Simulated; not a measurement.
HgSe:

```xyz
2
Lattice="0.0000 2.9046 2.9046 2.9046 0.0000 2.9046 2.9046 2.9046 0.0000" Properties=species:S:1:pos:R:3 pbc="T T T"
Hg    0.0000    0.0000    0.0000
Se    2.9046    2.9046    2.9046
```

Measurements of this composition are mostly on another form, of space group No. 216.

Base run:

| Property | Result |
| --- | --- |
| Program | unnamed code |
| Functional | LDA |
| Potentials or basis | all-electron LAPW, scalar-relativistic |
| Cutoff | 216 eV (chosen from the basis error) |
| Basis error allowed | 0.001 eV/atom |
| k mesh | 8 × 8 × 8 |
| Occupations | fermi-dirac, width 0.05 eV |
| Spin | no spin polarisation |

Its results: pressure -6.3 GPa.

Problem. The run is repeated on the same cell with these changes: functional from LDA to PBEsol. What comes out?

Solution. Pressure -4.3 GPa.

PBEsol binds less tightly than LDA, so the same cell stands under more pressure.

Wall time of the runs with 2 atoms in the input: LDA band structure, 20 s; PBEsol band structure, 21 s. They ran on one thread of AMD EPYC 7R43 (Zen 3). This isn't a like-for-like benchmark. The hosts were shared with other jobs. The program was a development build.
